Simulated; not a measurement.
**YbSn: computed DOS**

```
Yb Sn
1.0
     3.50725    0.00000    0.00000
     0.00000    3.50725    0.00000
     0.00000    0.00000    4.40000
Yb Sn
1 1
Cartesian
  1.7536 1.7536 2.2000
  0.0000 0.0000 0.0000
```

The cell is COD entry 1541076, as deposited and not checked against the literature; nothing was relaxed.

Semilocal functionals without a Hubbard term describe localised f shells poorly; where the shell is localised, the real material differs.

No spin–orbit coupling, which matters for the heavy atoms here.

The calculation used DFT, PBE, all-electron LAPW, scalar-relativistic.

Sampling and basis: a Γ-centred 12×12×9 k mesh, Fermi–Dirac smearing of 0.08 eV, basis error target 1 meV/atom, no spin polarisation.

States per eV and cell, averaged over 0.6 eV, from -9.4 to 2.4 eV, with energies (bin centres) from the Fermi level; empty bins are left out. The partial columns, the largest 4 alone, are projections on Löwdin-orthogonalised atomic shells (those that the program's projection atoms carry: the occupied ones and, for some elements, an empty d or f shell; other empty shells have no column), summed over atoms of an element. Weights on diffuse s and p shells depend on that basis and aren't pure angular character.

```
E (eV)  total  Yb 4f  Yb 5d  Sn 5p  Sn 5s
  -9.2   0.12   0.00   0.01   0.00   0.06
  -8.6   0.36   0.00   0.05   0.03   0.19
  -8.0   0.63   0.00   0.14   0.06   0.35
  -7.4   0.82   0.00   0.23   0.07   0.46
  -6.8   0.81   0.00   0.25   0.06   0.47
  -6.2   0.40   0.00   0.12   0.03   0.23
  -5.6   0.17   0.00   0.05   0.01   0.11
  -5.0   0.04   0.00   0.01   0.01   0.02
  -4.4   0.17   0.00   0.04   0.08   0.01
  -3.8   0.45   0.00   0.11   0.24   0.02
  -3.2   0.91   0.01   0.20   0.53   0.03
  -2.6   1.26   0.02   0.35   0.73   0.04
  -2.0   1.48   0.05   0.43   0.87   0.04
  -1.4   1.38   0.19   0.39   0.72   0.04
  -0.8   9.83   8.89   0.32   0.52   0.04
  -0.2  14.70  13.83   0.38   0.39   0.05
   0.4   1.40   0.21   0.58   0.45   0.06
   1.0   1.58   0.05   1.02   0.36   0.03
   1.6   1.31   0.02   0.78   0.29   0.04
   2.2   1.89   0.02   1.10   0.49   0.06
```

(1) Which of the resolved shells contributes most within 0.3 eV of the Fermi level?

(2) Where is the centre of the filled Yb 4f states between -14 eV and the top of the filled states?

Results:

(1) Yb 4f, with 43 % of all states there; Sn 5p follows with 25 %.

(2) -0.50 eV from the Fermi level.

The run behind this (2 atoms in its input) took 27 s of wall time on one thread (processor not recorded). The program was a development build.
